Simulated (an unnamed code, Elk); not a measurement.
How settings move the results for PbSe

```
Pb Se
1.0
     0.00000    3.06215    3.06215
     3.06215    0.00000    3.06215
     3.06215    3.06215    0.00000
Pb Se
1 1
Direct
  0.00000 0.00000 0.00000
  0.50000 0.50000 0.50000
```

Atoms are numbered in the order listed.

The cell is COD entry 9008695, as deposited and not checked against the literature; nothing was relaxed.

Spin–orbit coupling is left out, though it moves levels of the heavy atoms by tenths of an eV or more.

Sphere radii of the base run: Pb 2.80, Se 2.40 bohr.

The calculation used Elk 11.2.3 with local patches, DFT, PBE, all-electron APW+lo, Dirac cores, scalar-relativistic bands.

Settings: a Γ-centred 8×8×8 k mesh, Fermi–Dirac smearing of 0.0136 eV, R·Kmax = 8 on the mean sphere radius, lmax = 10, no spin polarisation; the unnamed code's LAPW agrees with Elk's plain run of this crystal within 0.15 eV in the gap (where the two part, Elk's levels and gaps are left out). One setting is then changed at a time.

```csv
k mesh,free energy less the base's (meV/atom),gap on the mesh (eV),Pb1 1s below the valence-band top (eV),charge in the sphere of Pb1 (e),loops,basis size at Γ
8×8×8 (base),0.0,0.293,87977.57,80.201,17,216
2×2×2,774,0.094,87978.05,80.132,19,216
4×4×4,6.7,0.293,87977.56,80.200,17,216
6×6×6,?,0.294,87977.56,80.201,17,216
11×11×11,0.4,?,87977.43,80.201,17,216
```

(1) Give the missing entry: row "6×6×6", column "free energy less the base's (meV/atom)".

(2) What belongs in the row "11×11×11", column "gap on the mesh (eV)"?

Results:

(1) -1.5.

(2) 0.591.

Wall time of the runs with 2 atoms in the input: unnamed code, 51 s. They ran on one thread of Arm Neoverse N1 or Arm Neoverse V1 (where recorded). Some hosts were shared with other jobs. The unnamed code was a development build.
